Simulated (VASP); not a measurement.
ZrIr, 2 atoms in the cell. The structure is tetragonal, space group P4/mmm (No. 123). The conventional cell has a = 3.503 Å, b = 3.503 Å, c = 3.186 Å, α = 90.00°, β = 90.00°, γ = 90.00°. Zr (site symmetry 4/mmm) is surrounded by 8 Ir at 2.94 Å and 2 Zr at 3.19 Å. Ir (site symmetry 4/mmm) is surrounded by 8 Zr at 2.94 Å and 2 Ir at 3.19 Å.  The cell isn't the ideal one: biaxial strain in the a-b plane, c and atoms relaxed: +6.0 %.

| Quantity | Value |
| --- | --- |
| Program | VASP 6.6.1 |
| Task | single point |
| Functional | PBE |
| Potentials or basis | VASP PAW PBE potentials, release 64 (Zr_sv, Ir) |
| Cutoff | 520 eV |
| k mesh | 12 × 12 × 12 |
| Occupations | gaussian, width 0.1 eV |
| Spin | no spin polarisation |
| Dipole correction | no |
| Further INCAR settings | ALGO = Fast; EDIFF = 1e-07; NBANDS = 18 |

Potentials or basis: VASP PAW PBE potentials, release 64 (Zr_sv, Ir).

Run with:

```bash
$ cat potpaw_PBE.64/Zr_sv/POTCAR potpaw_PBE.64/Ir/POTCAR > POTCAR
$ mpirun -np 1 vasp_std > vasp.out
```

Hardware: 1 thread of AMD EPYC 9R45 (Zen 5), with other jobs on the host.

Question: Estimate the wall time of this run.

Answer: It took 2.6 min on 1 thread of AMD EPYC 9R45 (Zen 5) (shared host), peak memory 0.24 GiB. Counts: scf iterations 27, k points 196.
